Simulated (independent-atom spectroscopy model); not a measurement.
**Photoelectron survey of Mn₅Si₃**

Material: Mn₅Si₃, density 6.052 g/cm³ (from a cell in the Crystallography Open Database). Simulated survey. Each area is atoms × Dirac-Hartree-Slater cross section × dipole angular factor (unpolarised light) × TPP-2M mean free path, with flat transmission and tabulated elemental binding energies, so there are no chemical shifts. The TPP-2M gap parameter is set to 0, which shortens the paths if the solid is an insulator. Listed are full shells bound by more than 14 eV, with kinetic energy above 150 eV and area above 1 % of the strongest (a doublet is listed only if both partners pass the cuts on binding and kinetic energy, and then whole if its stronger partner passes 1 %); Auger lines and the 2s levels of N, O and F are left out, and shallow levels are bands in real solids.

Conditions: photon energy 1253.6 eV, 90° between source and analyser.

```csv
binding energy (eV),assignment,relative intensity
47.2,Mn 3p,25.4
82.3,Mn 3s,11.6
99.2,Si 2p3/2,5.8
99.8,Si 2p1/2,3.0
149.7,Si 2s,10.0
638.7,Mn 2p3/2,100.0
649.9,Mn 2p1/2,50.8
769.1,Mn 2s,37.6
```

Q: How do the shares of the listed intensity compare with the atomic fractions?

A: Mn: 92.3 % of the intensity, 62.5 % of the atoms; Si: 7.7 % of the intensity, 37.5 % of the atoms. Subshell cross sections and mean free paths differ from peak to peak.
